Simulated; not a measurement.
**Where the states of RbH lie**

```cif
data_structure
_symmetry_space_group_name_H-M 'Fm-3m'
_symmetry_Int_Tables_number 225
_cell_length_a 6.0082
_cell_length_b 6.0082
_cell_length_c 6.0082
_cell_angle_alpha 90.000
_cell_angle_beta 90.000
_cell_angle_gamma 90.000
_cell_volume 216.88
loop_
_atom_site_label
_atom_site_type_symbol
_atom_site_symmetry_multiplicity
_atom_site_Wyckoff_symbol
_atom_site_fract_x
_atom_site_fract_y
_atom_site_fract_z
_atom_site_occupancy
Rb1 Rb 4 b 0.50000 0.00000 0.00000 1
H1 H 4 a 0.00000 0.00000 0.00000 1
```

The runs use the primitive cell with vectors (0.000, 3.004, 3.004), (3.004, 0.000, 3.004), (3.004, 3.004, 0.000) Å, to which the k mesh refers.

The cell is the one relaxed in the Materials Project (mp-24721), not relaxed further here; entries there can be hypothetical.

Method: DFT, r2SCAN, all-electron LAPW, scalar-relativistic.

Settings: a Γ-centred 8×8×8 k mesh, Fermi–Dirac smearing of 0.03 eV, basis error target 0.25 meV/atom, no spin polarisation.

(1) Which of the resolved shells contributes most in the top eV of the valence band?

(2) Tabulate the density of states.

Answers

(1) H 1s, with 83 % of all states there; Rb 5s follows with 12 %.

(2) States per eV and cell, averaged over 0.6 eV, from -11.1 to 6.1 eV, with energies (bin centres) from the valence-band top; empty bins are left out. The partial columns, the largest 3 alone, are projections on Löwdin-orthogonalised atomic shells (those that the program's projection atoms carry: the occupied ones and, for some elements, an empty d or f shell; other empty shells have no column), summed over atoms of an element. Weights on diffuse s and p shells depend on that basis and aren't pure angular character.
| E (eV) | total | Rb 4p | H 1s | Rb 5s |
| --- | --- | --- | --- | --- |
| -10.9 | 2.90 | 2.83 | 0.04 | 0.03 |
| -10.3 | 7.10 | 7.07 | 0.01 | 0.01 |
| -1.9 | 0.01 | 0.00 | 0.00 | 0.01 |
| -1.3 | 0.27 | 0.01 | 0.13 | 0.12 |
| -0.7 | 1.47 | 0.03 | 1.13 | 0.27 |
| -0.1 | 1.58 | 0.03 | 1.42 | 0.08 |
| 3.5 | 0.13 | 0.00 | 0.00 | 0.10 |
| 4.1 | 0.68 | 0.00 | 0.04 | 0.47 |
| 4.7 | 1.44 | 0.01 | 0.09 | 0.79 |
| 5.3 | 1.62 | 0.00 | 0.09 | 0.34 |
| 5.9 | 1.90 | 0.00 | 0.05 | 0.15 |

The run behind this (2 atoms in its input) took 11 s (wall time) on one thread (processor not recorded). The program was a development build.
